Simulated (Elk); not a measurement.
An Elk run on LiPb with settings drawn from a wide range, so not all are converged; totals and levels move with the basis, and no second program has checked them. Theory: DFT, LDA (von Barth-Hedin), all-electron APW+lo, Dirac cores, scalar-relativistic bands in Elk 11.2.3 with local patches. Elk's input is in atomic units.

Command: `OMP_NUM_THREADS=1 elk` The run took about 43 s on 1 thread of a shared machine.

```
tasks
  0
  110
  115
  195

xctype
  5

rgkmax
  7

gmaxvr
  16

lmaxapw
  10

lmaxo
  8

lmaxi
  3

nrmtscf
  2.5

nempty
  12

epspot
  1e-06

epsengy
  0.0001

maxscl
  60

swidth
  0.002

stype
  1

lradstp
  2

mixtype
  3

hmaxvr
  6

nxlo
  2

tforce
  .true.

sppath
  './'

avec
  6.70779904961 0.00000000000 0.00000000000
  0.00000000000 6.70779904961 0.00000000000
  0.00000000000 0.00000000000 6.70779904961

atoms
  2
  'Li.in'
  1
  0.000000000000 0.000000000000 0.000000000000   0.000 0.000 0.000
  'Pb.in'
  1
  0.500000000000 0.500000000000 0.500000000000   0.000 0.000 0.000

ngridk
  8 8 8
```

Muffin-tin radii in the species files: Pb 2.24, Li 1.44 bohr.

Structure from Materials Project entry mp-2314 (possibly hypothetical), not relaxed further. The listed cell was then made from it by scaling, straining or moving an atom.

Spin–orbit coupling is left out, though it moves levels of the heavy atoms by tenths of an eV or more.

What does the run give?

It converged; total energy -20926.1678 Ha, charge error 0.0164 e; sphere charges Li1 2.00, Pb2 78.91 e; gap none; 13 SCF iterations.
